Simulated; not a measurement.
The system is Cu2SnTe3.

```
CELL_PARAMETERS angstrom
-2.20495 6.54677 3.05683
2.20495 -6.54677 3.05683
2.20495 6.54677 -3.05683
ATOMIC_POSITIONS crystal
Te 0.95945 0.95945 0.00000
Te 0.33846 0.01875 0.31971
Te 0.69904 0.01875 0.68029
Sn 0.26615 0.76615 0.50000
Cu 0.90976 0.73945 0.17031
Cu 0.56914 0.73945 0.82969
```

The cell comes from a database or a generator and needn't be the stable form of this composition.

```yaml
Program: an electronic-structure code
Task: single point
Functional: PBE
Potentials_or_basis: built-in PAW
Cutoff: "420 eV (not typed: the program's choice for these potentials)"
k_mesh: 8 × 8 × 8
Occupations: fermi-dirac, width 0.05 eV
Spin: no spin polarisation
```

On this cell: pressure 0.3 GPa; largest force 0.025 eV/Å; band gap on the k mesh none (metal or under the smearing width).

The same run follows on a disturbed copy (atoms moved at random, drawn with an rms of 0.05 Å):

```xyz
6
Lattice="-2.2050 6.5468 3.0568 2.2050 -6.5468 3.0568 2.2050 6.5468 -3.0568" Properties=species:S:1:pos:R:3 pbc="T T T"
Te   -0.0011   -0.0066    5.8284
Te   -0.0086    4.2011    0.0953
Te   -0.0330    8.9553    0.0858
Sn    2.2440   -0.0041    1.6356
Cu    0.0403    2.2312    4.5060
Cu    2.1624    4.3325    1.4863
```

**Question.** What does the disturbed cell give?

**Answer.** The energy (extrapolated to zero smearing) moves by +6.0 meV/atom; pressure 0.3 GPa; largest force 0.448 eV/Å; band gap on the k mesh none (metal or under the smearing width).

Forces on the atoms (eV/Å):
```
Te   0.138  0.170  0.234
Te  -0.121 -0.170  0.109
Te   0.329 -0.288  0.097
Sn  -0.173  0.237 -0.242
Cu  -0.284  0.036  0.024
Cu   0.110  0.014 -0.222
```

Stress tensor (GPa, compression positive):
```
-0.18  0.09 -0.35
 0.09  0.84 -0.34
-0.35 -0.34  0.39
```

Cost: of two timed runs behind this (PBE single point; inputs of 6 atoms), the shorter took 53 s of wall time and the longer 96 s, on 2 threads of AMD EPYC 7B13 (Zen 3). Launch command: `dft run input.yaml --threads 2 --pin off --max-ram 5120MiB --backend cpu --events-out ev --progress --plain --runs-dir out`. The hosts were shared, and the program was a development build.
